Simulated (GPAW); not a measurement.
The system is SbAs.

```
CELL_PARAMETERS angstrom
2.03271 1.17359 3.71659
-2.03271 1.17359 3.71659
0.00000 -2.34718 3.71659
ATOMIC_POSITIONS crystal
Sb 0.77090 0.77090 0.77090
As 0.22910 0.22910 0.22910
```

The cell is a database's computed one.

| Item | Value |
| --- | --- |
| Program | GPAW 26.7.0 |
| Task | relaxation of cell and atoms |
| Functional | PBE |
| Dispersion | D4 |
| Potentials or basis | GPAW PAW data sets (gpaw-data 1.2.1) |
| Cutoff | 600 eV |
| Basis | pw |
| k mesh | 8 × 8 × 8 |
| Occupations | fermi-dirac, width 0.05 eV |
| Spin | no spin polarisation |

At the start: pressure -1.8 GPa; volume 26.60 Å³/atom.

Problem. How do energy, volume and symmetry change on relaxing?

Solution. Over 10 steps the energy falls by 17.0 meV/atom and the volume is 24.92 Å³/atom (-6.3 %); space group R3m (No. 160, to 0.05 Å).

The path:
| step | energy change (eV) | largest force (eV/Å) | pressure (GPa) | volume (Å³) |
| --- | --- | --- | --- | --- |
| 1 | 0.0000 | 0.1637 | -1.76 | 53.20 |
| 2 | -0.0042 | 0.1730 | -1.48 | 52.87 |
| 3 | -0.0210 | 0.2141 | 0.77 | 50.30 |
| 4 | -0.0231 | 0.1717 | 0.69 | 50.21 |
| 5 | -0.0290 | 0.0405 | 0.05 | 49.97 |
| 6 | -0.0296 | 0.0682 | -0.03 | 49.92 |
| 7 | -0.0309 | 0.1023 | -0.15 | 49.85 |
| 8 | -0.0325 | 0.1021 | -0.23 | 49.82 |
| 9 | -0.0336 | 0.0558 | -0.17 | 49.83 |
| 10 | -0.0340 | 0.0100 | -0.03 | 49.84 |

Final structure:
```yaml
crystal:
  lattice:
    - [2.02921, 1.17156, 3.49439]
    - [-2.02921, 1.17156, 3.49439]
    - [0.00000, -2.34313, 3.49439]
  atoms:
    - { symbol: Sb, position: [0.76598, 0.76598, 0.76598] }
    - { symbol: As, position: [0.23402, 0.23402, 0.23402] }
```

Caveat: the real-space grid changes only in steps as the cell moves; pairwise dispersion overbinds metals, which lowers pressure and volume.

The PBE+D4 cell relaxation behind this (2 atoms in its input) took 5.1 min (wall time) on one thread of Arm Neoverse V2. The host was shared with other jobs.
